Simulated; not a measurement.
Mg₂Si, DFT, PBE, PAW with the program's default frozen-core files, scalar-relativistic, run on 1 thread of Intel(R) Xeon(R) Platinum 8488C (Sapphire Rapids) on a shared host.

The cell is COD entry 9009039, as deposited and not checked against the literature; nothing was relaxed. It differs from other determinations. The listed cell was then made from it by scaling, straining or moving an atom.

Command: `dft run input.yaml --threads 1 --pin off --max-ram 4096MiB --backend cpu --events-out ev --progress --plain --runs-dir out`

```yaml
crystal:
  lattice:
    - [0.09585, 3.242925, 3.242925]
    - [3.242925, 0.09585, 3.242925]
    - [3.242925, 3.242925, 0.09585]
  atoms:
    - { symbol: Mg, position: [0.25, 0.25, 0.25] }
    - { symbol: Mg, position: [0.75, 0.75, 0.75] }
    - { symbol: Si, position: [0.0, 0.0, 0.0] }
kpoints:
  mp_grid: { grid: [9, 9, 9] }
scf:
  occupations: { method: fermi_dirac, width: 0.05 }
hamiltonian:
  xc: pbe
  pseudopotentials: { kind: paw }
output:
  forces: true
  stress: true
  eigenvalues: true
  efg: { contact_densities: true }
```

Q: How large is the problem that the program sets up?

A: 85 irreducible k-points, 1279 plane waves at Γ, 16 bands.

Q: Estimate the wall time and the peak memory.

A: 6.7 s of wall time for 7 SCF iterations, with a peak of 0.44 GiB. Times on shared machines scatter by tens of per cent.

Q: And the same cell and mesh by crystal-made all-electron datasets, asked for forces, stress, eigenvalues, efg, on the same hardware?

A: 5.2 s, peak memory 0.41 GiB.
